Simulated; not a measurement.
A relaxed cell of GaNi is given with its symmetry left out. The cell was found from a structure generator's guess, not taken from experiment.

Method: DFT PBE, scalar-relativistic, plane waves, PAW. Cutoff 420 eV, Γ-centred mesh, Gaussian smearing, no spin polarisation.

```
CELL_PARAMETERS angstrom
3.35252 0.00000 0.00000
0.00000 3.35252 0.00000
0.00000 0.00000 2.69507
ATOMIC_POSITIONS crystal
Ga 0.50000 0.50000 0.50000
Ni 0.00000 0.00000 0.50000
```

Formation energies are uncorrected and refer to the elements' standard structures at the same level.

**Question.** What space group does it have?

**Answer.** P4/mmm (No. 123). Conventional cell: a = 3.353 Å, c = 2.695 Å. Ga is surrounded by 4 Ni at 2.37 Å and 2 Ga at 2.70 Å; Ni is surrounded by 4 Ga at 2.37 Å and 2 Ni at 2.70 Å.

**Question.** What is its formation energy per atom?

**Answer.** +0.14 eV/atom. A positive value: parting into the elements would lower its energy.

**Question.** Is it a metal?

**Answer.** Yes, bands cross the Fermi level on the 16×16×20 mesh.

The last run used a 16×16×20 mesh (in the run's order of axes) for its 2-atom cell and Gaussian smearing of 0.10 eV. Trial moments died out on the coarse mesh, so the last step has no spin; another magnetic start might hold. Symmetry constrained the relaxation, so the result can be a saddle point. Another cell of GaNi relaxed alike, in Pm-3m (a cell as deposited in COD), lies 0.50 eV/atom lower, so this cell isn't the stable form at this level.

Wall times with 2 atoms in the input, where recorded: PBE single point, 2.5 s; PBE cell relaxation (3 runs), 12 to 36 s each. They ran on one thread of Intel Xeon 6975P-C (Granite Rapids). Launch command: `dft run input.yaml --threads 1 --pin off --max-ram 2560MiB --backend cpu --events-out ev --progress --plain --runs-dir out`. This isn't a like-for-like benchmark. The hosts were shared, and the program was a development build.
